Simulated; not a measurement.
# 27Al NMR of the central transition in CaAl2Si2H4O10

Cell: a Materials Project structure (computed, not necessarily an observed phase), atoms as given.

```cif
data_CaAl2Si2H4O10
_symmetry_space_group_name_H-M 'Cmcm'
_symmetry_Int_Tables_number 63
_cell_length_a 5.8993
_cell_length_b 8.9013
_cell_length_c 13.2660
_cell_angle_alpha 90.000
_cell_angle_beta 90.000
_cell_angle_gamma 90.000
loop_
_atom_site_label
_atom_site_type_symbol
_atom_site_symmetry_multiplicity
_atom_site_Wyckoff_symbol
_atom_site_fract_x
_atom_site_fract_y
_atom_site_fract_z
Ca Ca 4 c 0.5000 0.8358 0.2500
Al Al 8 d 0.2500 0.7500 0.5000
Si Si 8 f 0.5000 0.4820 0.3674
H11 H 8 f 0.5000 0.1626 0.3121
H15 H 8 f 0.5000 0.0350 0.4366
O19 O 4 c 0.5000 0.5489 0.2500
O21 O 16 h 0.2291 0.8815 0.3848
O29 O 8 f 0.5000 0.6395 0.4348
O33 O 8 f 0.5000 0.1434 0.4479
O37 O 4 c 0.5000 0.1020 0.2500
```

One atom of each set is listed; the run and its k-mesh use a cell of 38 atoms with edges of 5.34, 5.34, 13.27 Å.

Level of theory: DFT, PBE, plane waves and PAW, scalar-relativistic, 420 eV cutoff, Γ-centred 5×5×2 k-points, Fermi–Dirac smearing 0.02 eV.

27Al has I = 5/2 and Q = 146.6 mb (Pyykkö 2018); at 21.1 T its Larmor frequency is ν₀ = 234.3 MHz. Only the quadrupole interaction is simulated: positions count from each site's isotropic chemical shift, and J coupling is left out, as are shift anisotropy and dipolar coupling, which fast spinning averages.

**Question.** What does the 27Al spectrum (fast magic-angle spinning) show for each site?

**Answer.** 

| site | first shell | C_Q (MHz) | η | P_Q (MHz) | δ_QIS (ppm) | breadth (kHz) |
| --- | --- | --- | --- | --- | --- | --- |
| Al | 6 O at 1.88–1.97 Å | 6.32 | 0.31 | 6.43 | -4.51 | 2.43 |

δ_QIS = −(ν_Q²/30ν₀²)[I(I+1) − 3/4](1 + η²/3) × 10⁶ ppm with ν_Q = 3|C_Q|/[2I(2I−1)]; it falls as 1/B₀² in ppm, and the breadth as 1/B₀ in kHz.

Timing: the run behind this (38 atoms in its input) took 56 s on one thread of Intel Xeon 6975P-C (Granite Rapids). Command: `dft run input.yaml --threads 1 --pin off --max-ram 2560MiB --backend cpu --events-out ev --progress --plain --runs-dir out`. The host was shared, and the program was a development build.
